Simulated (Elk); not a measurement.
# CaO in Elk: the effect of functional

Crystal: CaO.

```xyz
2
Lattice="0.0000 2.4036 2.4036 2.4036 0.0000 2.4036 2.4036 2.4036 0.0000" Properties=species:S:1:pos:R:3 pbc="T T T"
Ca    0.0000    0.0000    0.0000
O     2.4036    2.4036    2.4036
```

The cell is a database's computed one.

Alike in all runs:

```yaml
Program: Elk 11.2.3 (patched build)
Task: band structure
k_mesh: 8 × 8 × 8
Occupations: fermi-dirac, width 0.05 eV
Spin: no spin polarisation
```

Q: One run gave: gap on the mesh 5.21 eV. Which functional did it use?
A. r2SCAN
B. RPBE
C. PBE
D. PBEsol
E. TB-mBJ

A: E.

| functional | potentials or basis | rgkmax | gap on the mesh (eV) |
| --- | --- | --- | --- |
| LDA | APW+lo converged | 10 | 3.48 |
| PBEsol | APW+lo converged | 10 | 3.55 |
| PBE | APW+lo converged | 10 | 3.65 |
| RPBE | APW+lo converged | 10 | 3.77 |
| BLYP | APW+lo converged | 10 | 3.75 |
| r2SCAN | APW+lo | 8 | 3.83 |
| WC | APW+lo converged | 10 | 3.57 |
| AM05 | APW+lo converged | 10 | 3.60 |
| TB-mBJ | APW+lo | 8 | 5.21 |

Caveats: this program builds an approximate local potential for meta-GGAs, so gaps lie well below those of generalised Kohn-Sham codes, and volumes and moduli can be off by 1 to 2 % and 10 % (some runs); this is a model potential without an energy functional, so only levels have meaning (some runs).

A k mesh can miss the band edges.

Not every run made on this cell is shown here.

Time and hardware: 9 timed runs behind this (inputs of 2 atoms) needed 38 to 60 s of wall time each (median 40 s), on 2 threads of Arm Neoverse V1. For example: PBEsol band structure, 38 s; RPBE band structure, 39 s; LDA band structure, 40 s; PBE band structure, 40 s; BLYP band structure, 45 s; r2SCAN band structure, 60 s. Launch command: `OMP_NUM_THREADS=2 elk`. This isn't a like-for-like benchmark. The hosts were shared, so the times are rough.
